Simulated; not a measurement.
Set up this calculation, as the native input.

```
Task                : single point
Functional          : PBEsol
Potentials or basis : all-electron LAPW, scalar-relativistic
Cutoff              : 244 eV (chosen from the basis error)
Basis error allowed : 0.001 eV/atom
k mesh              : 8 × 8 × 8
Occupations         : fermi-dirac, width 0.05 eV
Spin                : no spin polarisation
```

The system is TiAu.

```xyz
2
Lattice="3.2540 0.0000 0.0000 0.0000 3.2540 0.0000 0.0000 0.0000 3.2540" Properties=species:S:1:pos:R:3 pbc="T T T"
Au    0.0000    0.0000    0.0000
Ti    1.6270    1.6270    1.6270
```

Measurements of this composition are mostly on another form, of space group No. 51.

These files were run (other wordings do the same):

input.yaml

```yaml
crystal:
  lattice:
    - [3.254, 0.0, 0.0]
    - [0.0, 3.254, 0.0]
    - [0.0, 0.0, 3.254]
  atoms:
    - { symbol: Au, position: [0.0, 0.0, 0.0] }
    - { symbol: Ti, position: [0.5, 0.5, 0.5] }
kpoints:
  mp_grid: { grid: [8, 8, 8] }
scf:
  occupations: { method: fermi_dirac, width: 0.05 }
hamiltonian:
  xc: pbesol
  pseudopotentials: { kind: all_electron, lapw: { basis_error: 0.001 } }
output:
  forces: true
  stress: true
  eigenvalues: true
  populations: true
```

Potentials or basis: all-electron LAPW, scalar-relativistic.

The run is started by

```sh
$ dft run input.yaml --threads 1 --pin off --max-ram 3072MiB --backend cpu --events-out ev --progress --plain --runs-dir out
```

It gave:

```yaml
Pressure: -5.0 GPa
Band_gap_on_the_k_mesh: none (metal or under the smearing width)
```

Wall time 12 s on 1 thread of Arm Neoverse V2, with other jobs on the host, peak memory 0.32 GiB.
